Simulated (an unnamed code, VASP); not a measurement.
## InSb3: VASP beside the unnamed code

```
In Sb
1.0
     0.00000    3.79125    3.79125
     3.79125    0.00000    3.79125
     3.79125    3.79125    0.00000
In Sb
1 3
Direct
  0.00000 0.00000 0.00000
  0.25000 0.25000 0.25000
  0.75000 0.75000 0.75000
  0.50000 0.50000 0.50000
```

The cell comes from a database or a generator and needn't be the stable form of this composition.

Alike in both runs: functional PBE; k mesh 10 × 10 × 10; occupations gaussian, width 0.1 eV; no spin polarisation.

The unnamed code relaxed the structure, and its values are those at the end. VASP's run is a single point on that final structure, the one shown.

|  | VASP | unnamed code |
| --- | --- | --- |
| version | VASP 6.6.1 | unnamed code |
| potentials or method | VASP PAW PBE potentials, release 64 (In_d, Sb) | scalar-relativistic, plane waves, PAW |
| plane-wave cutoff (eV) | 520 | 420 |
| valence electrons in the cell | 28 | 58 |

The unnamed code gave:

| Item | Value |
| --- | --- |
| gap on the k mesh at the Fermi level (eV) | none |
| pressure (GPa) | 0.0 |

**Question.** Which values does VASP return?

**Answer.** gap on the k mesh at the Fermi level (eV): none; pressure (GPa): -0.1.

A gap of «none» marks a metal or a gap that the smearing closes. The two sets of potentials don't hold the same shells in valence.

Spin-orbit coupling is left out, which matters for the levels of Sb.

Time and hardware:

|  | VASP | unnamed code |
| --- | --- | --- |
| wall time | not given | 47 s |
| run on | 1 core | 1 thread |
| processor | Intel Xeon 6975P-C (Granite Rapids) | Arm Neoverse V1 |
| launch command | `mpirun -np 1 vasp_std > vasp.out` | `dft run input.yaml --threads 1 --pin off --max-ram 2560MiB --backend cpu --events-out ev --progress --plain --runs-dir out` |

Each run was timed once on a shared host, so it is rough. The unnamed code's time covers its whole relaxation, of 5 steps. The unnamed code was a development build. These times show the scale of the cost.
